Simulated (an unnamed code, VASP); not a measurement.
# B27P27H (start site: H_i (antibonding, by P)) in two plane-wave programs

Wanted: the spread between two codes on one cell, functional and k mesh. The cell is taken from a series of runs on this material, whose earlier steps may have relaxed, scaled, displaced or heated it; both programs get it as it stands.

Calculated with the unnamed code; plane waves, with VASP 6.6.1 beside it; r2SCAN.

**1. Starting point**

The cell holds 55 atoms: 27 B, 27 P and 1 H. Cell: a = 9.767 Å, b = 9.767 Å, c = 9.767 Å, α = 60.0°, β = 60.0°, γ = 60.0°. It derives from BP (BP (F-43m)). Nearest the centre at fractional (0.189, 0.523, 0.523): H55 at 0.54 Å, P32 at 1.41 Å, B17 at 2.06 Å, B9 at 2.06 Å, B15 at 2.07 Å, P31 at 2.18 Å, P50 at 2.19 Å, P29 at 2.19 Å.

As a file:

```xyz
55
Lattice="0.0000 6.9066 6.9066 6.9066 0.0000 6.9066 6.9066 6.9066 0.0000" Properties=species:S:1:pos:R:3 pbc="T T T"
B     6.9109    0.0078    6.9082
B     9.2101    2.3092    6.9037
B    11.5119    4.6087    6.9082
B     2.3035    0.0035    2.3029
B     4.6100    2.3100    2.3037
B     6.9113   11.5178    9.1848
B     4.6053    0.0078    4.6024
B     6.9113    9.1911   11.5115
B     9.2359   11.5166   11.5102
B     6.9111    2.3049    9.2053
B     9.2145    4.6086    9.2056
B     4.6173    6.9034    2.3109
B     2.3079    2.3052    4.6024
B     4.5845    4.6112    4.6049
B     6.9100    6.9358    4.6036
B     4.6174    2.3173    6.8971
B     6.9101    4.6100    6.9295
B     9.2020    6.9019    6.8957
B     6.9099    4.6098   11.5102
B     9.2144    6.9143   11.5112
B    11.5116    9.2115   11.5113
B     2.3079    4.6109    6.9082
B     4.6093    6.9101    6.9037
B     6.9087    9.2118    6.9082
B     4.6050    4.6110    9.2053
B     6.9087    6.9144    9.2056
B     9.2035    9.2238    9.2175
P     3.4519    3.4613    3.4550
P     5.7855    5.7345    3.4792
P     8.0572    8.0672    3.4543
P     5.7856    3.4855    5.7281
P     8.0333    5.7332    5.7270
P    10.3625    8.0625    5.7613
P     8.0572    3.4606    8.0609
P    10.3626    5.7676    8.0563
P    12.6570    8.0623    8.0561
P     3.4513    5.7577    5.7514
P     5.7607    8.0672    5.7509
P     8.0622   10.3632    5.7559
P     5.7606    5.7571    8.0609
P     8.0677    8.0625    8.0563
P    10.3624   10.3570    8.0561
P     8.0622    5.7622   10.3570
P    10.3624    8.0624   10.3507
P    12.6631   10.3630   10.3567
P     3.4561    8.0626    8.0564
P     5.7614   10.3679    8.0521
P     8.0578   12.6643    8.0516
P     5.7614    8.0584   10.3616
P     8.0346   10.3920   10.3858
P    10.3673   12.6637   10.3609
P     8.0577    8.0578   12.6580
P    10.3673   10.3673   12.6575
P    12.6633   12.6688   12.6625
H     6.9059    4.6058    4.6003
```

**2. The unnamed code: single point, r2SCAN**

The unnamed code runs on its PAW soft_1 files.

A single point takes one fixed geometry, so differences don't come from the geometry; what else differs is listed under the comparison.

input.yaml reads:

```yaml
crystal:
  checkpoint: "../qm1.relax.run"
  host: checkpoint
basis:
  ecutwfc: 500
  xc_grid: 2
hamiltonian:
  xc: r2scan
  pseudopotentials: { kind: paw, paw: { folder: soft_1 } }
kpoints:
  mp_grid: { grid: [2, 2, 2], shift: [0.5, 0.5, 0.5] }
scf:
  occupations: { method: fixed }
  max_iter: 80
output:
  forces: true
  eigenvalues: true
  charged_corrections: { defect_position: [0.189277, 0.522611, 0.522611] }
checkpoint:
  read: "../qm1.relax.run"
  write: "../qm1.point_neutral.run"
  compress: false
  write_wavefunctions: false
  write_every: 100000
magnetization:
  spin_polarized: true
  initial_magnetization: 1
  spin_locking: { lock_magnetization: hard }
```

Run with:

```sh
dft run input.yaml --threads 4 --pin off --max-ram 7536MiB --backend cpu --events-out ev --progress --plain --runs-dir out
```

Numbers of over 12 decimals in the logs are rounded to 6 here.

What it wrote:

```text
Warning: This run holds its total moment fixed (magnetization.spin_locking.lock_magnetization: hard) and mixes its density by anderson or broyden (scf.mixing.algorithm, typed or taken by auto). Slabs with a fixed moment have converged under broyden above another state at the same moment, at the default mixing steps and at smaller ones, and under scf.lower_state_search: standard, light or off a state that such a mixer [...]
checkpoint.read: the saved state was converged at a total charge of -1 e, and this run's is 0 e: a saved density that it takes is scaled to its electron count
crystal.checkpoint: the structure is that of <dir>, a `relax` run, at its step 6: its result, under r2scan at a charge of -1 e; 55 atoms read, 0 with a starting moment; this deck's charge is 0 e; crystal.structure_sha256 for this input is
Engine: dft, aarch64-unknown-linux-gnu
Pseudopotentials: kind: paw
Pseudopotential: B, paw, valence charge 3, recommended cutoff 500 eV (meta_gga), soft_1/B.paw
Pseudopotential: P, paw, valence charge 5, recommended cutoff 500 eV (meta_gga), soft_1/P.paw
Pseudopotential: H, paw, valence charge 1, recommended cutoff 500 eV (meta_gga), soft_1/H.paw
Functional definition: r2SCAN
  parameter k0 = 0.174
  parameter k1 = 0.065
  parameter a1 = 4.9479
  exchange = r2scan_x(k0 = k0, k1 = k1, a1 = a1)
  correlation = r2scan_c
Crystal: 55 atoms, lattice volume = 658.912 Å³
Basis set: ecut = 500 eV, 16625 PW (Γ), exchange–correlation on 144×144×144 points (8 copies of the dense FFT grid, shifted against one another)
Bands: 164, of which v1, the nominal top of the filled ones, is band 109 counted from 1 (108 counted from 0)
Symmetry: 1 space group operations
Space group: P1 (ITA 1), of the structure as read, at distance tolerance 8.7e-5 Å
Magnetic group: BNS 1.1 (UNI 1), of the structure as read, at distance tolerance 8.7e-5 Å
k-points: 4 of 8 (time reversal used)
Non-local potential: B, projectors of the file, l = 0: 2, l = 1: 2, l = 2: 1
Non-local potential: P, projectors of the file, l = 0: 2, l = 1: 2, l = 2: 1
Non-local potential: H, projectors of the file, l = 0: 2, l = 1: 1
PAW form: soft (Blöchl's): semilocal exchange-correlation on the pseudo side does not see the compensation charge
PAW frozen core: B, regenerated for the run's functional (the file was generated under x = pbe(κ = 0.804, μ = 0.219515), c = pbe(β = 0.066725))
PAW frozen core: P, regenerated for the run's functional (the file was generated under x = pbe(κ = 0.804, μ = 0.219515), c = pbe(β = 0.066725))
PAW one-centre angular grid: B, 302 points (default); XC on 223 of its mesh's 2233 points in the sphere
PAW one-centre angular grid: P, 302 points (default); XC on 160 Gauss nodes
PAW one-centre angular grid: H, 302 points (default); XC on 160 Gauss nodes
Initial density: read from a saved state, or passed on in memory by an earlier SCF of this step, an earlier step, the calling program or the single point that the run made first
Starting moments: Σ|m| = 1 μB on 55 of 55 sites; this step starts from the density that it was given
Initial wavefunctions: those read from a saved state, or passed on in memory by an earlier step or the calling program
Functional: x = r2scan, c = r2scan; τ floored in thin density (d = 2e-4 eV/Å³)
iter 1 solved again at ethr=4.18e-4 eV; its pass at ethr=3.10e-3 eV (dr2=9.07e-1 eV) is discarded
SCF iter   1: F=—  HF=-24762.872960 eV  |F-HF|=—  |Δ(HF+E_count)|=         —  Δρ=7.82e-3 (↑1.09e-3 ↓7.82e-3)  dr2=9.09e-1  dr2_τ=2.48e-3  dr2_m=9.79e-2  M=1.000 μB ∫|m|=1.000 μB  β_m=0.30  ethr=4.18e-4  ⟨swp⟩=1.0  Hψ=3656  notcnv=0
preconditioner: auto → Resta (q_TF=auto, 2.267 Å⁻¹)  ε∞=4.6  [insulator: Δε(μ)=0.257 eV  Ē_g=11.166 eV  n_scr=136 (ndim 8)  ℏωp=21.3 eV  f_vac=0.000  ε∞_Penn≈4.6]
spin=Collinear: Resta preconditioning applied to the charge; magnetization (m = ρ↑ − ρ↓) channel mixes plain (no charge-response kernel on spin).
SCF iter   2: F=—  HF=-24762.806122 eV  |F-HF|=—  |Δ(HF+E_count)|=   6.68e-2  Δρ=5.62e-3 (↑1.27e-3 ↓5.62e-3)  dr2=3.28e-1  dr2_τ=9.12e-4  dr2_m=6.51e-2  M=1.000 μB ∫|m|=1.007 μB  β_m=0.83  ethr=4.18e-4  ⟨swp⟩=2.5  Hψ=1221  notcnv=0  defer=10  κ⁻¹=1.0e0(r=1)
SCF iter   3: F=—  HF=-24762.885903 eV  |F-HF|=—  |Δ(HF+E_count)|=   7.98e-2  Δρ=1.43e-3 (↑9.23e-4 ↓1.43e-3)  dr2=1.87e-2  dr2_τ=1.21e-4  dr2_m=5.01e-3  M=1.000 μB ∫|m|=1.098 μB  β_m=1.20  ethr=1.51e-4  ⟨swp⟩=3.9  Hψ=2134  notcnv=0  defer=240  κ⁻¹=1.6e-2(r=2)
[...]
atom   8  P     -0.55822067    -0.55854057     0.55448487
  atom   9  B      0.01048847     0.01315487     0.01163538
  atom  10  P      0.54390349     0.54300871     0.54116625
  atom  11  B     -0.01743587    -0.01794414     0.10172316
  atom  12  P      0.00373445     0.00292085    -0.16253855
  atom  13  B      0.03365352    -0.03692734     0.08802711
  atom  14  P      0.14114502    -0.12221567    -0.01400380
  atom  15  B     -0.01751881     0.10066779    -0.01748751
  atom  16  P      0.00237374    -0.16373370     0.00031833
  atom  17  B     -0.09765466    -0.00397234    -0.00109115
  atom  18  P      0.17345709     0.00375930     0.00261872
  atom  19  B     -0.10187646     0.03370504     0.03471869
  atom  20  P      0.01269291     0.13276005     0.13257006
  atom  21  B     -0.03693610     0.08909967     0.03552814
  atom  22  P     -0.12256578    -0.01383527     0.13973294
  atom  23  B     -0.09312272     0.07772199    -0.09122140
  atom  24  P     -0.02692194     0.02416535    -0.02676510
  atom  25  B     -0.03755692     0.03390195     0.08826664
  atom  26  P     -0.12230610     0.13989838    -0.01204487
  atom  27  B      0.10052696    -0.01798111    -0.01749241
  atom  28  P     -0.16371082     0.00069402     0.00216097
  atom  29  B     -0.00471495    -0.09884090    -0.00202283
  atom  30  P      0.00483520     0.17124015     0.00390832
  atom  31  B     -0.09436119    -0.09304929     0.07797160
[...]
atom  48  P     -0.01179116     0.14070809    -0.12268442
  atom  49  B      0.03306738    -0.10046855     0.03393874
  atom  50  P      0.13299060     0.01288079     0.13199048
  atom  51  B      0.08928373    -0.03563812     0.03353501
  atom  52  P     -0.01345441    -0.12370050     0.13783691
  atom  53  B      0.07857041    -0.09241575    -0.09171981
  atom  54  P      0.02533866    -0.02769252    -0.02803892
  atom  55  H      0.00820418     0.00834385     0.00813169
  max |Σ_I F_I| component: 4.91e-3 eV/Å
--- Band table (eV; the first three rows and the last of 8) ---
  k-point 0 ↑: bands = [... 105 lower, 7.6016, 7.7026, 8.4134, 8.4138, 10.5000, 10.5001, 10.6099, 10.8220, ... 51 higher]
  k-point 1 ↑: bands = [... 105 lower, 7.4557, 7.8767, 8.0789, 8.1487, 10.5472, 11.2704, 11.3598, 11.3981, ... 51 higher]
  k-point 2 ↑: bands = [... 105 lower, 7.4557, 7.8768, 8.0789, 8.1484, 10.5472, 11.2704, 11.3598, 11.3981, ... 51 higher]
  k-point 3 ↓: bands = [... 105 lower, 7.4769, 7.9185, 8.1012, 9.2722, 10.6116, 11.2867, 11.3743, 11.4116, ... 51 higher]
```

Wall time 2 min (4 threads of Arm Neoverse V1, shared host); peak memory 3.2 GiB.

**3. VASP: single point, r2SCAN**

The same cell, functional and mesh now go to VASP, with its own data sets.

Lines of VASP's logs that name or quote its potential files are left out.

INCAR reads:

```
SYSTEM = B27P27H
PREC = Accurate
ENCUT = 460
EDIFF = 1E-06
NELM = 200
ISMEAR = 0
SIGMA = 0.01
LREAL = Auto
ALGO = Normal
METAGGA = R2SCAN
LASPH = .TRUE.
NBANDS = 152
ISPIN = 2
MAGMOM = 0 0 0 0 0 0.02 0 0.02 0.02 0 0 0.03 0 0.02 0.02 0.03 0.02 0.03 0 0 0 0 0 0 0 0 0.03 0 0 0 0 0 0 0 0 0 0 0 -0 0 0 0 -0 0 -0 -0 0 0 0 0 0 0 0 -0 0.37
LORBIT = 11
LWAVE = .FALSE.
LCHARG = .FALSE.
ISIF = 2
ISYM = 0
NUPDOWN = 1
GGA_COMPAT = .FALSE.
LMIXTAU = .TRUE.
KPAR = 4
```

POSCAR reads:

```
B27P27H
1.0
    0.0000000000      6.9066245691      6.9066245691
    6.9066245691      0.0000000000      6.9066245691
    6.9066245691      6.9066245691      0.0000000000
B P H
27 27 1
Direct
    0.0003636298      0.9998599044      0.0007652237
    0.0002000909      0.9993796056      0.3341437828
    0.0003585681      0.9998670830      0.6669211924
    0.0002059744      0.3332321829      0.0002939426
    0.0002586062      0.3332848147      0.3341957256
    0.9984160106      0.3314422191      0.6692329475
    0.0003570500      0.6660177456      0.0007794714
    0.9984090690      0.6683248414      0.3323540842
    0.9983830754      0.6681596383      0.6690858686
    0.3329482583      0.9998691478      0.0007809063
    0.3329885793      0.9998707730      0.3342843012
    0.3327951157      0.0017968182      0.6667350978
    0.3329915371      0.3333832584      0.0007794714
    0.3352986329      0.3314352774      0.3323540842
    0.3351334299      0.3314092838      0.6690858686
    0.3327940426      0.6658202512      0.0027225598
    0.3351425107      0.6681687192      0.3323272573
    0.3326932849      0.6657194933      0.6666251457
    0.6667593013      0.9997855098      0.0006878676
    0.6668303765      0.9998565850      0.3342877214
    0.6668418127      0.9998680212      0.6668784373
    0.6668336960      0.3333898382      0.0007652237
    0.6663533971      0.3332262994      0.3341437828
    0.6668408745      0.3333847765      0.6669211924
    0.6668429394      0.6659744668      0.0007809063
    0.6668445646      0.6660147878      0.3342843012
    0.6687706098      0.6658213242      0.6667350978
    0.2508004875      0.2494430893      0.2503526372
    0.2481792922      0.2555653650      0.5821093985
    0.2507960466      0.2493487533      0.9172396894
    0.2481686800      0.5811948885      0.2564985584
    0.2480857770      0.5811119855      0.5820123366
    0.2505750214      0.5836012298      0.9167761380
    0.2507958142      0.9163336501      0.2502532814
    0.2505807208      0.9158744892      0.5845082761
    0.2505823521      0.9158427856      0.9167511684
    0.5833391853      0.2494000957      0.2503039409
    0.5833077568      0.2493508912      0.5847352338
    0.5832730280      0.2501142986      0.9172043822
    0.5833074416      0.5838220227      0.2502532814
    0.5828482807      0.5836069293      0.5845082761
    0.5828165771      0.5836085606      0.9167511684
    0.5832720690      0.9162982775      0.2510227826
    0.5828214673      0.9158476758      0.5845160486
    0.5832547752      0.9162809836      0.9171869470
    0.9167211521      0.2497473606      0.2506528111
    0.9164163332      0.2494425416      0.5847425368
    0.9163730914      0.2493992999      0.9172739796
    0.9164168808      0.5838266959      0.2503526372
    0.9225391566      0.5812055006      0.5821093985
    0.9163225448      0.5838222550      0.9172396894
    0.9163738872      0.9163653938      0.2503039409
    0.9163246827      0.9163339652      0.5847352338
    0.9170880901      0.9162992365      0.9172043822
    0.1665214082      0.4995476167      0.5003477815
```

KPOINTS reads:

```
Points of the shifted mesh
8
Reciprocal
 0.2500000000  0.2500000000  0.2500000000 1
 0.2500000000  0.2500000000  0.7500000000 1
 0.2500000000  0.7500000000  0.2500000000 1
 0.2500000000  0.7500000000  0.7500000000 1
 0.7500000000  0.2500000000  0.2500000000 1
 0.7500000000  0.2500000000  0.7500000000 1
 0.7500000000  0.7500000000  0.2500000000 1
 0.7500000000  0.7500000000  0.7500000000 1
```

Potentials, in the order of the species: B, P and H (PBE family, release 64).

Run with:

```sh
mpirun -np 8 vasp_std
```

What it wrote:

```text
[banner, memory and clock lines left out]
running    8 mpi-ranks, on    1 nodes
[...]
|                                                                             |
|           W    W    AA    RRRRR   N    N  II  N    N   GGGG   !!!           |
|           W    W   A  A   R    R  NN   N  II  NN   N  G    G  !!!           |
|           W    W  A    A  R    R  N N  N  II  N N  N  G       !!!           |
|           W WW W  AAAAAA  RRRRR   N  N N  II  N  N N  G  GGG   !            |
|           WW  WW  A    A  R   R   N   NN  II  N   NN  G    G                |
|           W    W  A    A  R    R  N    N  II  N    N   GGGG   !!!           |
|                                                                             |
|     For optimal performance we recommend to set                             |
|       NCORE = 2 up to number-of-cores-per-socket                            |
|     NCORE specifies how many cores store one orbital (NPAR=cpu/NCORE).      |
|     This setting can greatly improve the performance of VASP for DFT.       |
[...]
|                                                                             |
|     You enforced a specific xc type in the INCAR file but a different       |
|     [... a line on the potential file left out ...]
|     I HOPE YOU KNOW WHAT YOU ARE DOING!                                     |
|                                                                             |

 LDA part: xc-table for (None), standard interpolation
 POSCAR, INCAR and KPOINTS ok, starting setup
[...]
entering main loop
       N       E                     dE             d eps       ncg     rms          rms(c)
DAV:   1     0.491320084514E+03    0.49132E+03   -0.90624E+04  4864   0.119E+03
DAV:   2    -0.454391445950E+03   -0.94571E+03   -0.89303E+03  5912   0.213E+02
DAV:   3    -0.514530237136E+03   -0.60139E+02   -0.59275E+02  6016   0.507E+01
DAV:   4    -0.515840103375E+03   -0.13099E+01   -0.13003E+01  6168   0.786E+00
[...]
DAV:  18    -0.467156943504E+03   -0.71480E-05   -0.42202E-06  5312   0.682E-03    0.278E-03
DAV:  19    -0.467156945655E+03   -0.21512E-05   -0.96846E-07  3304   0.266E-03    0.194E-03
DAV:  20    -0.467156945559E+03    0.95835E-07   -0.23153E-07  3040   0.115E-03
   1 F= -.46715695E+03 E0= -.46715695E+03  d E =-.657391E-43  mag=     1.0000
```

Parts of OUTCAR (step 3):

```text
  FREE ENERGIE OF THE ION-ELECTRON SYSTEM (eV)
  ---------------------------------------------------
  free  energy   TOTEN  =      -467.1569455593 eV

  energy  without entropy=     -467.1569455593  energy(sigma->0) =     -467.15694556

 magnetization (x)
# of ion       s       p       d       tot
------------------------------------------
    1        0.000   0.001   0.000   0.002
    2        0.002   0.001   0.000   0.003
    3        0.000   0.001   0.000   0.002
    4        0.002   0.001   0.000   0.003
    5        0.002   0.001   0.000   0.002
    6        0.007   0.016   0.000   0.022
    7        0.000   0.001   0.000   0.002
    8        0.007   0.016   0.000   0.022
    9        0.007   0.016   0.000   0.023
   10        0.001   0.001   0.000   0.002
   11        0.000   0.001   0.000   0.002
   12        0.009   0.028   0.000   0.038
   13        0.000   0.001   0.000   0.002
[...]
--------------------------------------------------
tot          0.339   0.202   0.000   0.541

[... 1 further part left out ...]
```

The PAW data sets were made with PBE, which is usual practice but a small mismatch for other functionals.

**4. Comparison**

Known differences besides the potentials themselves: VASP starts from the moments at which the unnamed code ended; VASP keeps PBE cores, the unnamed code makes them for the functional; fixed occupations in the unnamed code, narrow Gaussian smearing in VASP; the cutoff is 500 eV in the unnamed code and 460 eV in VASP (PREC = Accurate, projectors in real space); site moments are counted in spheres of each program's own size. Total energies have different zeros and are not compared.

Both answers:

| quantity | unnamed code | VASP | difference |
| --- | --- | --- | --- |
| total moment, fixed by the input (μB) | 1.00 | 1.00 | 0.00 |
| moment on H55 (μB) | 0.37 | 0.24 | +0.13 |

Forces on 8 of the 55 atoms, those with the largest forces and the largest differences (eV/Å; atoms numbered as in POSCAR):

| atom | unnamed code x, y, z | VASP x, y, z |
| --- | --- | --- |
| P28 | 0.019, -0.125, -0.125 | 0.020, -0.112, -0.124 |
| P29 | -0.558, 0.555, -0.559 | -0.563, 0.558, -0.562 |
| P31 | -0.558, -0.559, 0.554 | -0.563, -0.563, 0.557 |
| P32 | 0.544, 0.543, 0.541 | 0.552, 0.550, 0.548 |
| P37 | 0.013, 0.133, 0.133 | 0.018, 0.135, 0.132 |
| P48 | 0.133, 0.133, 0.013 | 0.135, 0.131, 0.015 |
| P50 | 0.554, -0.558, -0.559 | 0.565, -0.561, -0.561 |
| P52 | 0.133, 0.013, 0.132 | 0.132, 0.014, 0.127 |

The forces differ by 2.7 meV/Å r.m.s., which is 1.6 % of the r.m.s. force of 0.168 eV/Å (both taken over all components).

**5. Outcome**

```json
{"r.m.s. force difference (single point, r2SCAN)": "2.7 meV/Å"}
```

In words: The r.m.s. force difference is 2.7 meV/Å (single point, r2SCAN), within the 12 meV/Å picked in this series as the mark of a large difference. How closely two codes agree says nothing of how well the functional describes the real material.

[Lines on the potential files, build, host, timing and source positions are cut from VASP's logs without a mark.]

[Logs are printed without paths, hosts, clocks, repeated set-up lines and the standing remarks that a program may print on its own settings, such as how far it seeks lower states.]

[Hosts, paths, dates, database ids (printed as entryN), source tags and the programs' standing remarks are cut or masked in the printed files.]

[VASP runs that did not converge can be left out without a line of their own.]
